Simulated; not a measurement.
A plane-wave DFT run (scalar-relativistic PAW potentials unless the input names others): input and command.

```yaml
crystal:
  lattice:
    - [4.0947785943, 0.0, 0.0]
    - [0.0, 4.0947785943, 0.0]
    - [0.0, 0.0, 5.3224813786]
  atoms:
    - { symbol: "N", position: [0.9048749856, 0.9048749856, 0.0] }
    - { symbol: "N", position: [0.5951250144, 0.4048749856, 0.5] }
    - { symbol: "N", position: [0.0951250144, 0.0951250144, 0.0] }
    - { symbol: "N", position: [0.4048749856, 0.5951250144, 0.5] }
basis:
  ecutwfc: 420
kpoints:
  mp_grid: { grid: [6, 5, 5] }
hamiltonian:
  xc: pbe
  dispersion: d3bj
scf:
  occupations: { method: gaussian, width: 0.02 }
  max_iter: 75
output:
  forces: true
  eigenvalues: true
  stress: true
```

```bash
dft run input.yaml --threads 2 --pin off --max-ram 5120MiB --backend cpu --events-out ev --progress --plain --runs-dir out
```

Abridged log:
```
Warning: crystal.symmetry: narrowed to the stabiliser of the k-point mesh — unitary ops 16 → 8; excluded 8 operations that carry a point of the 6×5×5 mesh (shift [0, 0, 0]) off the mesh (the run samples exactly the mesh kpoints.mp_grid names, as under crystal.symmetry.detect: false, and its converged state has the mesh's symmetry, not the crystal's; ε∞, the Born charges and the force constants of a linear response (`dielectric:` by the response, `phonons.method: dfpt`) are averaged over those of the crystal's operations that the state keeps within a tolerance, where `mesh_tensors`, `unaveraged ...
Basis set: ecut = 420 eV, 1753 PW (Γ), exchange–correlation on 60×60×72 points (8 copies of the dense FFT grid, shifted against one another)
Bands: 14, of which v1, the nominal top of the filled ones, is band 10 counted from 1 (9 counted from 0)
Symmetry: 8 space group operations
k-points: 36 of 150
SCF iter   1: F=—  HF=-1536.276183 eV  |F-HF|=—  |Δ(HF+E_count)|=         —  Δρ=4.01e-3  dr2=1.46e-2  ethr=1.77e-3  ⟨swp⟩=5.3  Hψ=2778  notcnv=0
SCF iter   2: F=—  HF=-1536.291232 eV  |F-HF|=—  |Δ(HF+E_count)|=   1.50e-2  Δρ=1.47e-3  dr2=1.42e-3  ethr=7.28e-5  ⟨swp⟩=2.3  Hψ=1212  notcnv=0
SCF iter   3: F=—  HF=-1536.291069 eV  |F-HF|=—  |Δ(HF+E_count)|=   1.63e-4  Δρ=4.93e-4  dr2=1.13e-4  ethr=7.09e-6  ⟨swp⟩=2.1  Hψ=852  notcnv=0
SCF iter   4: F=—  HF=-1536.291213 eV  |F-HF|=—  |Δ(HF+E_count)|=   1.44e-4  Δρ=3.43e-5  dr2=5.48e-7  ethr=5.63e-7  ⟨swp⟩=2.1  Hψ=845  notcnv=0
SCF iter   5: F=—  HF=-1536.291141 eV  |F-HF|=—  |Δ(HF+E_count)|=   7.16e-5  Δρ=5.87e-6  dr2=1.03e-8  ethr=2.74e-9  ⟨swp⟩=2.0  Hψ=810  notcnv=0
SCF iter   6: F=-1536.291141 eV  HF=-1536.291141 eV  |F-HF|=6.84e-11  |Δ(HF+E_count)|=   1.37e-8  Δρ=5.03e-7  dr2=1.57e-10  ethr=5.17e-11  ⟨swp⟩=2.1  Hψ=1773  notcnv=0
SCF 1 converged in 6 iterations: F = -1536.291141 eV  dr2 = 1.57e-10
SCF converged after 6 iterations
Free energy (F): -1536.291141 eV
Harris-Foulkes:  -1536.291141 eV  (|F-HF|=6.84e-11)
Internal energy: -1536.291141 eV  (E = F + TS)
E sigma→0 (E₀):  -1536.291141 eV
Fermi energy:    -2.028915 eV
  E_disp       = -0.221021  (pairwise vdW)
--- Forces (eV/Å), atoms counted from 1 ---
  atom   1  N      0.00727771     0.00730060     0.00000000
  atom   2  N     -0.00727771     0.00730060     0.00000000
  atom   3  N     -0.00727771    -0.00730060     0.00000000
  atom   4  N      0.00727771    -0.00730060     0.00000000
--- Stress (GPa, compression-positive) ---
       -0.018136       0.000000       0.000000
        0.000000      -0.020637       0.000000
        0.000000       0.000000       0.013477
  P = ⅓ Tr σ = -0.0084 GPa (-0.084 kbar)
```

One setting here is unusual or wrong in general: a mesh that breaks the symmetry (kpoints.mp_grid.grid: [6, 6, 4] → [6, 5, 5]). For this cell it did little harm to the result: the run converged in 6 SCF iterations with an energy at zero smearing 0.01 meV/atom below the reference's, pressure -0.01 GPa, largest force 0.010 eV/Å, gap on the mesh 7.00 eV. The program drops the symmetry operations that the mesh breaks, which leaves more k-points to solve, 36 here. A reference run on usual settings, whose relaxation ended at this geometry, converged, and the end of its own relaxation has pressure -0.01 GPa, largest force 0.010 eV/Å, gap on the mesh 6.98 eV.

The run took 0.95 s on 2 threads of Arm Neoverse V2, on a shared host, peak memory 0.32 GiB.